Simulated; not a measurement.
# ZrTiN2 (P4/mmm): a series of runs, part 2 of 2

Earlier steps stand in the parts before.

## Step 3: Phonons, PBEsol

Contents of input.yaml:

```yaml
crystal:
  lattice:
    - [3.158743, 0.0, 0.0]
    - [0.0, 3.158743, 0.0]
    - [0.0, 0.0, 4.459663]
  atoms:
    - { symbol: Zr, position: [0.0, 0.0, 0.0] }
    - { symbol: Ti, position: [0.5, 0.5, 0.5] }
    - { symbol: "N", position: [0.5, 0.5, 0.0] }
    - { symbol: "N", position: [0.0, 0.0, 0.5] }
hamiltonian:
  xc: pbesol
  pseudopotentials: { kind: paw }
kpoints:
  mp_grid: { grid: [8, 8, 6] }
scf:
  occupations: { method: fermi_dirac, width: 0.05 }
phonons:
  method: dfpt
```

Potentials or basis: built-in PAW.

Run with:

```console
$ dft run input.yaml --threads 2 --pin off --max-ram 5632MiB --backend cpu --events-out ev --progress --plain --runs-dir out
```

Log:

```text
Warning: RAYON_NUM_THREADS=2 ignored (pool sized by the plan → 2); use --threads N
zone centre: on kpoints.mp_grid the ground state, and the responses unless they are solved on pairs of k-points, stand on 100 of the mesh's 384 k-points, reduced under 8 symmetry operations, with k and −k counted as one. Each operation leaves every solved displacement unchanged or reverses it
Engine: dft, aarch64-unknown-linux-gnu
Pseudopotentials: kind: paw
Pseudopotential: Zr, paw, valence charge 12, recommended cutoff 420 eV (normal), Zr.paw
Pseudopotential: Ti, paw, valence charge 12, recommended cutoff 420 eV (normal), Ti.paw
Pseudopotential: N, paw, valence charge 5, recommended cutoff 420 eV (normal), N.paw
Functional definition: PBEsol
  exchange = pbesol_x
  correlation = pbesol_c
Crystal: 4 atoms, lattice volume = 44.497 Å³
Basis set: ecut = 420 eV, 855 PW (Γ), exchange–correlation on 48×48×60 points (8 copies of the dense FFT grid, shifted against one another)
Bands: 21, of which v1, the nominal top of the filled ones, is band 17 counted from 1 (16 counted from 0)
Symmetry: 16 space group operations
k-points: 100 of 384 (irreducible under 8 space group operations)
Non-local potential: Zr, projectors of the file, l = 0: 3, l = 1: 2, l = 2: 2, l = 3: 2
Non-local potential: Ti, projectors of the file, l = 0: 3, l = 1: 2, l = 2: 3, l = 3: 1
Non-local potential: N, projectors of the file, l = 0: 2, l = 1: 2, l = 2: 1
PAW form: soft (Blöchl's): semilocal exchange-correlation on the pseudo side does not see the compensation charge
PAW frozen core: Zr, regenerated for the run's functional, and the local potential with it (the file was generated under x = pbe(κ = 0.804, μ = 0.2195149727645171), c = pbe(β = 0.06672455060314922))
PAW frozen core: Ti, regenerated for the run's functional, and the local potential with it (the file was generated under x = pbe(κ = 0.804, μ = 0.2195149727645171), c = pbe(β = 0.06672455060314922))
PAW frozen core: N, regenerated for the run's functional, and the local potential with it (the file was generated under x = pbe(κ = 0.804, μ = 0.2195149727645171), c = pbe(β = 0.06672455060314922))
PAW one-centre angular grid: Zr, 590 points (default); XC on 64 Gauss nodes
PAW one-centre angular grid: Ti, 590 points (default); XC on 64 Gauss nodes
PAW one-centre angular grid: N, 110 points (default); XC on 64 Gauss nodes
Initial density: superposition of atomic densities (neutral atoms: chi_scale 0, normalization atom), corrected by the library's trained network
Initial wavefunctions: pseudopotential atomic-orbital guess
Functional: x = pbesol(κ = 0.804, μ = 0.12345679012345678), c = pbesol(β = 0.046)
SCF iter   1: F=—  HF=-7366.819166 eV  |F-HF|=—  |Δ(HF+E_count)|=         —  Δρ=1.35e-2  dr2=9.06e-2  ethr=1.77e-3  ⟨swp⟩=4.6  Hψ=8900  notcnv=0
preconditioner: auto → Kerker (q_TF=auto, 2.609 Å⁻¹)  [metal: Δε(μ)=0.044 eV  Ē_g=8.237 eV  σ=0.050 eV  W_gap=0.21  n_scr=14 (ndim 8)  ℏωp=23.6 eV  f_vac=0.000  D(μ)=2.72/eV (n_scr^D=28)]
SCF iter   2: F=—  HF=-7366.799062 eV  |F-HF|=—  |Δ(HF+E_count)|=   2.01e-2  Δρ=4.18e-3  dr2=1.06e-2  ethr=2.67e-4  ⟨swp⟩=2.1  Hψ=3386  notcnv=0
SCF iter   3: F=—  HF=-7366.796839 eV  |F-HF|=—  |Δ(HF+E_count)|=   2.22e-3  Δρ=9.53e-4  dr2=4.51e-4  ethr=3.13e-5  ⟨swp⟩=2.0  Hψ=3161  notcnv=0
SCF iter   4: F=—  HF=-7366.796775 eV  |F-HF|=—  |Δ(HF+E_count)|=   6.39e-5  Δρ=1.51e-4  dr2=1.42e-5  ethr=1.33e-6  ⟨swp⟩=2.2  Hψ=2735  notcnv=0
SCF iter   5: F=—  HF=-7366.796771 eV  |F-HF|=—  |Δ(HF+E_count)|=   4.14e-6  Δρ=5.54e-5  dr2=1.51e-6  ethr=4.16e-8  ⟨swp⟩=2.2  Hψ=2856  notcnv=0
SCF iter   6: F=—  HF=-7366.796770 eV  |F-HF|=—  |Δ(HF+E_count)|=   1.01e-6  Δρ=1.30e-5  dr2=1.61e-7  ethr=4.45e-9  ⟨swp⟩=2.5  Hψ=3360  notcnv=0
SCF iter   7: F=—  HF=-7366.796770 eV  |F-HF|=—  |Δ(HF+E_count)|=   2.57e-8  Δρ=3.29e-6  dr2=4.90e-9  ethr=4.73e-10  ⟨swp⟩=2.0  Hψ=2508  notcnv=0
SCF iter   8: F=—  HF=-7366.796770 eV  |F-HF|=—  |Δ(HF+E_count)|=  4.73e-10  Δρ=8.53e-7  dr2=2.75e-10  ethr=1.44e-11  ⟨swp⟩=2.1  Hψ=3143  notcnv=0
SCF iter   9: F=—  HF=-7366.796770 eV  |F-HF|=—  |Δ(HF+E_count)|=  2.55e-11  Δρ=2.44e-7  dr2=2.65e-11  ethr=1.00e-12  ⟨swp⟩=2.0  Hψ=2848  notcnv=0
SCF iter  10: F=-7366.796770 eV  HF=-7366.796770 eV  |F-HF|=1.82e-12  |Δ(HF+E_count)|=  1.82e-12  Δρ=6.26e-8  dr2=1.76e-12  ethr=1.00e-12  ⟨swp⟩=5.0  Hψ=8153  notcnv=0
SCF 1 converged in 10 iterations: F = -7366.796770 eV  dr2 = 1.76e-12
DFPT response loops at Γ: preconditioner auto → Kerker (q_TF=auto, 2.609 Å⁻¹) (partly filled bands, converged f_vac=0.000); β = 1.00, the filter's whole step (`scf.mixing.beta` (0.50) is not read by the response loops under this deck's `scf.mixing.preconditioner`; to damp them name `kerker` or `kerker_dos`, under which they read `scf.mixing.beta`, and type it under 1.00, their step now; both keys bind the ground state too); Broyden in place of MSR1
SCF converged after 10 iterations
Free energy (F): -7366.796770 eV
Harris-Foulkes:  -7366.796770 eV  (|F-HF|=1.82e-12)
Internal energy: -7366.775362 eV  (E = F + TS)
E sigma→0 (E₀):  -7366.786066 eV
Entropy (-TS):   -0.021408 eV (-5.352 meV/atom)
Fermi energy:    16.636506 eV
--- Per-component energies (eV) ---
  E_band       = -137.065878
  E_kinetic    = 869.519819
  E_local      = -1468.352698  (includes V_loc(G=0)·N_el)
  E_nonlocal   = 177.734545
  E_hartree    = 520.090306
  E_xc         = -379.846783
  E_vxc        = -468.770233  (∫ρ·V_xc dr)
  E_paw        = -4165.456454  (= ΣΔE_a)
  E_vpaw       = -287.378264  (= ΣTr[D̂ρ^β])
  E_aug_tail   = 0.000335  (compensation charges beyond the density's cutoff)
  E_ewald      = -2920.825735
  E_core_change = 0.361302  (= ΣΔE_core)
  E_smearing   = -0.021408  (= −TS)
  E_closure    = 0.000000  (closes the sum)
  Σ components = -7366.796770   (vs F -7366.796770, Δ=0.00e0)
--- Band table (eV; the first three rows and the last of 100) ---
  k-point 0: bands = ["-41.0113", "-32.4745", "-17.4016", "-17.3004", "-17.3004", "-10.7178", "-10.3693", "-10.3693", "0.3100", "1.2011", "11.6370", "13.5011", "13.5823", "13.5823", "14.3741", "14.3741", "14.4324", "16.1611", "16.1611", "16.1970", "17.3217"]
  k-point 1: bands = ["-41.0112", "-32.4745", "-17.4014", "-17.3000", "-17.3000", "-10.7475", "-10.3697", "-10.3697", "0.4760", "1.2893", "11.3199", "13.2940", "13.5282", "13.5282", "13.6341", "14.0691", "14.0691", "15.9569", "16.6666", "16.6666", "17.3587"]
  k-point 2: bands = ["-41.0110", "-32.4747", "-17.4009", "-17.2993", "-17.2993", "-10.8059", "-10.3705", "-10.3705", "0.8211", "1.4869", "10.7859", "11.7020", "13.4200", "13.4200", "13.6758", "13.6758", "14.0109", "15.3784", "17.4382", "17.5386", "17.5386"]
  k-point 99: bands = ["-40.9774", "-32.3417", "-17.4600", "-17.4600", "-17.3657", "-10.9753", "-10.9753", "-10.6631", "1.2353", "2.2492", "11.1150", "11.1150", "11.4048", "11.4307", "12.3739", "12.3739", "17.1812", "17.1812", "18.3083", "18.3083", "18.5616"]
--- Phonons (Γ-DFPT): 8 representative perturbations + reference, on 100 of 384 k-points (Σ response iterations 26) ---
  k mesh reduced under 8 symmetry operations, with k and −k counted as one. Each operation leaves every solved displacement unchanged or reverses it
  ASR residual: 4.774e-4 → 0.000e0 eV/Å²; symmetrization residual: 6.429e-6 eV/Å²
  ASR residual per site (eV/Å²): 7.96e-5 4.77e-4 4.28e-5 6.53e-5
  Γ frequencies (cm⁻¹): 0.00 0.00 0.00 212.64 212.64 247.81 359.98 359.98 405.44 537.31 538.82 538.82
  non-analytic LO–TO correction: not included (Born effective charges unavailable; polar crystals: no LO–TO splitting at Γ)
```

second_order_force_constants.tsv:

```text
# format = dft-second-order-force-constants/2
# a1_ang = 3.158743e0 0e0 0e0
# a2_ang = 0e0 3.158743e0 0e0
[... 43 lines left out ...]
0	3	0	0	0	3	-2.8368684357907625e0	-2.465190328815662e-32	0e0	-7.395570986446986e-32	-2.8368684357907625e0	0e0	0e0	0e0	-8.471581620031543e0
1	0	0	0	0	0	-2.168340323832755e0	1.232595164407831e-32	0e0	-1.232595164407831e-32	-2.168340323832755e0	0e0	0e0	0e0	-2.816278188211868e0
1	1	0	0	0	1	6.65165490702385e0	-0e0	-0e0	-0e0	6.65165490702385e0	-0e0	-0e0	-0e0	9.42912831964857e0
[... 8 lines left out ...]
3	2	0	0	0	2	-9.779584993584596e-1	1.232595164407831e-32	0e0	-1.232595164407831e-32	-9.779584993584596e-1	0e0	0e0	0e0	-1.2019565495120261e0
3	3	0	0	0	3	6.121571737658337e0	4.930380657631324e-32	-0e0	4.930380657631324e-32	6.121571737658337e0	-0e0	-0e0	-0e0	1.3619741499873648e1
```

Wall time 42 s (2 threads of Arm Neoverse V1, shared host); peak memory 0.62 GiB.

What came out:

- Free energy: -7366.7968 eV
- Band gap on the k mesh: none (metal or under the smearing width)
- Highest phonon frequency at Γ: 539 cm⁻¹

Levels at points of the mesh, in eV from the Fermi level:
| k point | band 14 | band 15 | band 16 | band 17 | band 18 | band 19 | band 20 | band 21 |
| --- | --- | --- | --- | --- | --- | --- | --- | --- |
| (0.00, 0.00, 0.00) | -3.05 | -2.26 | -2.26 | -2.20 | -0.48 | -0.48 | -0.44 | 0.69 |
| (0.00, 0.00, -0.50) | -3.27 | -3.10 | -3.10 | -2.22 | -1.76 | 0.84 | 1.35 | 1.35 |
| (0.00, -0.50, 0.00) | -5.30 | -4.68 | -4.03 | 0.63 | 1.13 | 1.36 | 2.17 | 2.36 |
| (0.00, -0.50, -0.50) | -5.67 | -5.04 | -5.02 | 1.36 | 1.48 | 1.66 | 3.42 | 3.61 |
| (-0.50, 0.00, 0.00) | -5.30 | -4.68 | -4.03 | 0.63 | 1.13 | 1.36 | 2.17 | 2.36 |
| (-0.50, 0.00, -0.50) | -5.67 | -5.04 | -5.02 | 1.36 | 1.48 | 1.66 | 3.42 | 3.61 |
| (-0.50, -0.50, 0.00) | -3.08 | -3.08 | -2.94 | -2.94 | -2.58 | 1.51 | 1.92 | 2.07 |
| (-0.50, -0.50, -0.50) | -5.21 | -4.26 | -4.26 | 0.54 | 0.54 | 1.67 | 1.67 | 1.93 |

Phonon frequencies in cm⁻¹ (negative: imaginary):
| q point | frequencies |
| --- | --- |
| (0.000, 0.000, 0.000) | 0 0 0 213 213 248 360 360 405 537 539 539 |

Caveat: the PAW data sets come from PBE, with cores solved anew for the run's functional, which leaves a small shift of forces and pressure.
